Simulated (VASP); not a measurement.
# Find the fault: PbTe, ion-clamped dielectric tensor

PbTe, Fm-3m (no. 225), 2 atoms in the cell. PBEsol, ion-clamped dielectric tensor and Born charges; PAW potentials Pb_d, Te (PBE set).

The run ends normally, but its results are wrong: Born charges off by up to 0.045 e; high-frequency dielectric tensor off by up to 1.2 % of the largest value.

The input:

INCAR:
```
SYSTEM = TePb
ALGO = Normal
EDIFF = 0.01
ENCUT = 310
GGA = PS
ISMEAR = 0
KPAR = 2
LASPH = .TRUE.
LCHARG = .FALSE.
LEPSILON = .TRUE.
LREAL = .FALSE.
LWAVE = .FALSE.
NELM = 120
PREC = Accurate
SIGMA = 0.02
```

KPOINTS:
```
Automatic mesh
0
Gamma
  8 8 8
  0 0 0
```

POSCAR:
```
TePb
1.0
    0.0000000000      3.2219316455      3.2219316455
    3.2219316455      0.0000000000      3.2219316455
    3.2219316455      3.2219316455      0.0000000000
Pb Te
1 1
Direct
    0.0000000000      0.0000000000      0.0000000000
    0.5000000000      0.5000000000      0.5000000000
```

Commands:
```
cat potpaw_PBE.64/Pb_d/POTCAR potpaw_PBE.64/Te/POTCAR > POTCAR
mpirun -np 2 vasp_std > vasp.out
```

## Answer

Cause: loose threshold for a response.

Changes that mend it:
```
- EDIFF = 0.01
+ EDIFF = 1e-08
```

The working inputs serve as the yardstick here. Their own meshes and cutoffs needn't be converged.

Cost: 3 timed runs behind this (inputs of 2 atoms) took 65 s to 2.5 h of wall time each, on 2 MPI ranks of AMD EPYC 7R43 (Zen 3). For example: PBEsol relaxation, 2.5 h. The hosts were shared, so the times are rough.
